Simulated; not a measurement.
# Sc2FeS4, several self-consistent solutions

```
Sc Fe S
1.0
     0.00000    5.26250    5.26250
     5.26250    0.00000    5.26250
     5.26250    5.26250    0.00000
Sc Fe S
4 2 8
Direct
  0.62500 0.62500 0.62500
  0.12500 0.62500 0.62500
  0.62500 0.62500 0.12500
  0.62500 0.12500 0.62500
  0.00000 0.00000 0.00000
  0.25000 0.25000 0.25000
  0.38300 0.38300 0.38300
  0.39900 0.86700 0.86700
  0.38300 0.38300 0.85100
  0.86700 0.39900 0.86700
  0.85100 0.38300 0.38300
  0.86700 0.86700 0.86700
  0.38300 0.85100 0.38300
  0.86700 0.86700 0.39900
```

All energies were calculated with an electronic-structure code (r2SCAN; 500 eV; 5×5×5 Γ-centred mesh; fermi-dirac occupations of width 0.050 eV). The atoms are fixed and numbered as listed; spin is collinear, without spin-orbit coupling.

Different starts of the self-consistent cycle ended in different solutions. Their moments in μB:

```
state   Fe5    Fe6  other atoms together  size of the net moment a cell
    A  3.43  -3.43                  0.00                           0.00
    B  0.00   0.00                  0.00                           0.00
    C  3.44   3.44                  0.43                           8.00
```

Site moments are taken in small spheres that don't touch (radius about 0.4 of the atom's shortest bond), so those of the magnetic atoms read low, and they needn't add up to the net moment. State B was run without spin polarisation.

**Question.** Which state has the lowest energy at zero smearing, and how far up are the others?

**Answer.** State A (antiparallel, compensated) comes first by a margin too small to trust; C (parallel moments) lies 0.5 meV above it, B (without moments) lies 410 meV above it, all counted an atom of the cell. The two lowest differ by only 3.2 meV for each atom with a column above, which mesh or functional could overturn.

**Question.** Which states have a gap on the mesh, and what pressure does each exert on this cell?

**Answer.** A: gap 0.56 eV, 1.0 GPa; B: no gap, -2.3 GPa; C: gap 0.29 eV, 1.0 GPa (positive in compression). Moments take up room: without them the pressure is lower, so that state wants a smaller cell.

**Question.** What does magnetism gain here?

**Answer.** 410 meV an atom of the cell, or 2867 meV for each Fe atom, against state B, which has none. A run without spin would miss this and give wrong energies and forces. That state isn't the paramagnet, which keeps its moments, so this is no ordering energy.

The cell is that of a Crystallography Open Database entry, unchanged.

Caveats: only orders that fit this cell and collinear spins were tried, so the true order may need a larger cell or canted moments; atoms and cell are not relaxed, and each state would relax in its own way; semilocal functionals without U often misplace the states of 3d oxides, halides and chalcogenides; the k mesh is coarse, so differences of a few meV are uncertain where a state is a metal; one start a pattern, so a lower state of the same pattern may exist; the atoms stand off equilibrium, with forces up to 0.9 eV/Å.
